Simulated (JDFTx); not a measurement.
# ZrS2 (P-3m1) in JDFTx: further runs, part 3 of 3

JDFTx 1.7.0 (patched build). Earlier steps stand in the parts before.

## 6. Wannier functions, LDA+U

Contents of wannier.in:

```
lattice \
    6.9757020403    -3.4878510202     0.0000000000 \
    0.0000000000     6.0411351761     0.0000000000 \
    0.0000000000     0.0000000000    11.4159810467
coords-type Lattice
ion Zr     0.0000000000     0.0000000000     0.0000000000 1
ion S      0.3333333333     0.6666666667     0.2379099700 1
ion S      0.6666666667     0.3333333333     0.7620900300 1

ion-species pseudo/Zr.upf
ion-species pseudo/S.upf
elec-cutoff 33 264
elec-ex-corr lda-PW
kpoint-folding 6 6 4
elec-smearing Fermi 0.00091873305
elec-n-bands 18
add-U Zr d 0.183747
forces-output-coords Cartesian

wannier-initial-state run.$VAR
wannier-dump-name wannier.$VAR
wannier localizationMeasure RealSpace bStart 4 saveWfnsRealSpace no
wannier-minimize nIterations 1000 energyDiffThreshold 1e-6
wannier-center Gaussian 0.4712 0.7490 0.2694 1.2
wannier-center Gaussian 0.8070 0.4269 0.8158 1.2
wannier-center Gaussian 0.3860 0.5948 0.2008 1.2
wannier-center Gaussian 0.6962 0.2277 0.7196 1.2
wannier-center Gaussian 0.3224 0.7553 0.1896 1.2
wannier-center Gaussian 0.6214 0.4125 0.7224 1.2
wannier-center Gaussian 0.2322 0.5938 0.2866 1.2
wannier-center Gaussian 0.6135 0.2945 0.8329 1.2
```

Potentials or basis: PseudoDojo-SR-PBEsol-0.4.1-standard with smoothed tails.

The run is started by

```bash
$ wannier -c 1 -i wannier.in -o wannier.out
```

The program printed:

```text
*************** JDFTx 1.7.0 (patched build) ***************

Input parsed successfully to the following command list (including defaults):
[... the input with its defaults ...]

---------- Setting up symmetries ----------

Found 24 point-group symmetries of the bravais lattice
Found 12 space-group symmetries with basis
Applied RMS atom displacement 3.28838e-10 bohrs to make symmetries exact.

---------- Initializing the Grid ----------
R =
[       6.9757     -3.48785            0  ]
[            0      6.04114            0  ]
[            0            0       11.416  ]
unit cell volume = 481.083
G =
[   0.900724   0.520033         -0  ]
[          0    1.04007          0  ]
[          0         -0   0.550385  ]
Minimum fftbox size, Smin = [  52  52  84  ]
Chosen fftbox size, S = [  54  54  84  ]

---------- Initializing tighter grid for wavefunction operations ----------
R =
[       6.9757     -3.48785            0  ]
[            0      6.04114            0  ]
[            0            0       11.416  ]
unit cell volume = 481.083
G =
[   0.900724   0.520033         -0  ]
[          0    1.04007          0  ]
[          0         -0   0.550385  ]
Minimum fftbox size, Smin = [  40  40  60  ]
Chosen fftbox size, S = [  40  40  60  ]

---------- Exchange Correlation functional ----------
Initalized Slater LDA exchange.
Initalized Perdew-Wang LDA correlation.

---------- Setting up pseudopotentials ----------
Width of ionic core gaussian charges (only for fluid interactions / plotting) set to 0

Reading pseudopotential file 'pseudo/Zr.upf':
  'Zr' pseudopotential, 'PBESOL' functional
  WARNING: this pseudopotential is for another kind of functional than that of the calculation, 'lda-PW'.
  Generated using ONCVPSP code by D. R. Hamann
  12 valence electrons, 4 orbitals, 6 projectors, 1001 radial grid points, with lMax = 2
    4S    l: 0   occupation:  2.0   eigenvalue: -2.001217
    4P    l: 1   occupation:  6.0   eigenvalue: -1.191752
    4D    l: 2   occupation:  2.0   eigenvalue: -0.132729
    5S    l: 0   occupation:  2.0   eigenvalue: -0.164081
  Core radius for overlap checks: 1.48 bohrs.

Reading pseudopotential file 'pseudo/S.upf':
  'S' pseudopotential, 'PBESOL' functional
  WARNING: this pseudopotential is for another kind of functional than that of the calculation, 'lda-PW'.
  Generated using ONCVPSP code by D. R. Hamann
  6 valence electrons, 2 orbitals, 6 projectors, 1001 radial grid points, with lMax = 2
    3S    l: 0   occupation:  2.0   eigenvalue: -0.631879
    3P    l: 1   occupation:  4.0   eigenvalue: -0.256451
  Core radius for overlap checks: 1.58 bohrs.

Initialized 2 species with 3 total atoms.

Folded 1 k-points by 6x6x4 to 144 k-points.

---------- Setting up k-points, bands, fillings ----------
Reduced to 24 k-points under symmetry.
Computing the number of bands and number of electrons
Reading initial fillings from 'run.fillings'.
nElectrons:  24.000000   nBands: 18   nStates: 24

----- Setting up reduced wavefunction bases (one per k-point) -----
average nbasis = 4354.368 , ideal nbasis = 4355.967

---------- Setting up ewald sum ----------
Optimum gaussian width for ewald sums = 2.602934 bohr.
Real space sum over 1521 unit cells with max indices [  6  6  4  ]
Reciprocal space sum over 2873 terms with max indices [  6  6  8  ]

---------- Allocating electronic variables ----------
Reading eigenvalues from 'run.eigenvals'.
Initializing wave functions:  reading from 'run.wfns'

----- Initializing Supercell corresponding to k-point mesh -----
Lattice vector linear combinations in supercell:
[   6   0   0  ]
[   0   6   0  ]
[   0   0   4  ]
Supercell lattice vectors:
[  41.8542  -20.9271  0  ]
[  0  36.2468  0  ]
[  0  0  45.6639  ]

---------- Initializing Wannier Function solver ----------

---------- Initializing supercell grid for Wannier functions ----------
R =
[      41.8542     -20.9271            0  ]
[            0      36.2468            0  ]
[            0            0      45.6639  ]
unit cell volume = 69275.9
G =
[   0.150121  0.0866722         -0  ]
[          0   0.173344          0  ]
[          0         -0   0.137596  ]
Minimum fftbox size, Smin = [  112  112  120  ]
Chosen fftbox size, S = [  112  112  120  ]
Constructing Wigner-Seitz cell: 8 faces (6 quadrilaterals, 2 hexagons)
nbasis = 6015 for k = [   0.000   0.000   0.000  ]
nbasis = 627029 for k = [   0.000   0.000   0.000  ]

WannierMinimize: Iter:   0  Omega:  5.560838465679801e+01  |grad|_K:  1.390e+00
WannierMinimize: Iter:   1  Omega:  5.514554087527904e+01  |grad|_K:  1.048e+00  alpha:  4.787e-01  linmin: -1.961e-05
WannierMinimize: Iter:   2  Omega:  5.498883242577662e+01  |grad|_K:  9.952e-01  alpha:  1.000e+00  linmin:  5.520e-02
WannierMinimize: Iter:   3  Omega:  5.490414354172187e+01  |grad|_K:  5.560e-01  alpha:  1.000e+00  linmin: -2.553e-01
WannierMinimize: Iter:   4  Omega:  5.486461781853247e+01  |grad|_K:  3.900e-01  alpha:  1.000e+00  linmin: -3.027e-01
WannierMinimize: Iter:   5  Omega:  5.483433695495904e+01  |grad|_K:  3.836e-01  alpha:  1.000e+00  linmin: -1.793e-01
WannierMinimize: Iter:   6  Omega:  5.480354833910189e+01  |grad|_K:  4.252e-01  alpha:  1.000e+00  linmin: -1.088e-01
WannierMinimize: Iter:   7  Omega:  5.477163170955086e+01  |grad|_K:  3.838e-01  alpha:  1.000e+00  linmin: -1.952e-01
WannierMinimize: Iter:   8  Omega:  5.473471493466329e+01  |grad|_K:  4.292e-01  alpha:  1.000e+00  linmin: -9.353e-02
WannierMinimize: Iter:   9  Omega:  5.469723827043199e+01  |grad|_K:  5.154e-01  alpha:  1.000e+00  linmin: -7.346e-02
[... 92 further cycles ...]
WannierMinimize: Iter: 102  Omega:  5.164531115899494e+01  |grad|_K:  7.109e-03  alpha:  1.000e+00  linmin: -1.044e-01
WannierMinimize: Iter: 103  Omega:  5.164529896514364e+01  |grad|_K:  1.050e-02  alpha:  1.000e+00  linmin:  3.182e-02
WannierMinimize: Iter: 104  Omega:  5.164529174341690e+01  |grad|_K:  6.993e-03  alpha:  1.000e+00  linmin:  7.841e-02
WannierMinimize: Iter: 105  Omega:  5.164528862265789e+01  |grad|_K:  3.990e-03  alpha:  1.000e+00  linmin: -1.640e-01
WannierMinimize: Iter: 106  Omega:  5.164528561194046e+01  |grad|_K:  3.091e-03  alpha:  1.000e+00  linmin: -2.873e-01
WannierMinimize: Iter: 107  Omega:  5.164528238186669e+01  |grad|_K:  3.606e-03  alpha:  1.000e+00  linmin: -1.408e-01
WannierMinimize: Iter: 108  Omega:  5.164528088928353e+01  |grad|_K:  4.742e-03  alpha:  4.698e-01  linmin:  6.471e-09
WannierMinimize: Iter: 109  Omega:  5.164527910376827e+01  |grad|_K:  2.166e-03  alpha:  1.000e+00  linmin: -8.702e-02
WannierMinimize: Iter: 110  Omega:  5.164527835033608e+01  |grad|_K:  1.507e-03  alpha:  1.000e+00  linmin: -1.820e-01
WannierMinimize: Iter: 111  Omega:  5.164527773217118e+01  |grad|_K:  2.206e-03  alpha:  1.000e+00  linmin: -2.523e-02
WannierMinimize: Converged (|Delta Omega|<1.000000e-06 for 2 iters).

Optimum spread:
	Omega:  5.164527773217118e+01
	OmegaI: 4.525451337773313e+01

Centers in lattice coords:
	[ 0.51813 0.759045 0.168628 ] spread: 6.63724 bohr^2
	[ 0.759094 0.518166 0.831268 ] spread: 6.63781 bohr^2
	[ 0.24094 0.481826 0.168771 ] spread: 6.63822 bohr^2
	[ 0.759011 0.240938 0.831407 ] spread: 6.63865 bohr^2
	[ 0.240872 0.758981 0.168637 ] spread: 6.63786 bohr^2
	[ 0.66668 0.333208 0.704167 ] spread: 5.90738 bohr^2
	[ 0.333407 0.666825 0.295806 ] spread: 5.90929 bohr^2
	[ 0.481899 0.241022 0.831317 ] spread: 6.63881 bohr^2
Dumping 'wannier.mlwfH' ... done. Relative discarded imaginary part: 4.237119e-08
Done!
```

Run time: 3 min. Hardware: 1 thread of Arm Neoverse V2, shared host; peak memory 0.38 GiB.

What came out:

* Total Wannier spread: 14.46 Å² over 8 functions

Wannier centres (Å) and spreads (Å²):
```tsv
function	x	y	z	spread
1	0.512	2.426	1.019	1.859
2	1.846	1.657	5.022	1.859
3	0.000	1.540	1.020	1.859
4	2.357	0.770	5.023	1.859
5	-0.512	2.426	1.019	1.859
6	1.846	1.065	4.254	1.654
7	0.000	2.132	1.787	1.655
8	1.334	0.770	5.022	1.859
```

Caveat: the spread may have ended in a local minimum.

## 7. How close it comes

Step 2. A measured gap of ZrS2 is 1.68 eV (indirect; quoted in “Stress-Tuned Optical Transitions in Layered 1T-MX2 (M= Hf, Zr, Sn; X= S, Se) Crystals”, 2022, arxiv:2210.12074); the calculated 0.96 eV misses it by -0.72 eV. Spin-orbit coupling on Zr is left out. The value is that of PBEsol, without temperature or zero-point motion. Semilocal functionals fall short of measured gaps as a rule. The cell is a database's relaxed one, not the measured one, which moves gaps too.

Step 3. A measured gap of ZrS2 is 1.68 eV (indirect; quoted in “Stress-Tuned Optical Transitions in Layered 1T-MX2 (M= Hf, Zr, Sn; X= S, Se) Crystals”, 2022, arxiv:2210.12074); the calculated 0.91 eV misses it by -0.77 eV. Spin-orbit coupling on Zr is left out. The value is that of LDA, without temperature or zero-point motion. Semilocal functionals fall short of measured gaps as a rule. The cell is a database's relaxed one, not the measured one, which moves gaps too.

Step 4. A measured gap of ZrS2 is 1.68 eV (indirect; quoted in “Stress-Tuned Optical Transitions in Layered 1T-MX2 (M= Hf, Zr, Sn; X= S, Se) Crystals”, 2022, arxiv:2210.12074); the calculated 0.96 eV misses it by -0.72 eV. Spin-orbit coupling on Zr is left out. The value is that of PBEsol, without temperature or zero-point motion. Semilocal functionals fall short of measured gaps as a rule. The cell is a database's relaxed one, not the measured one, which moves gaps too.
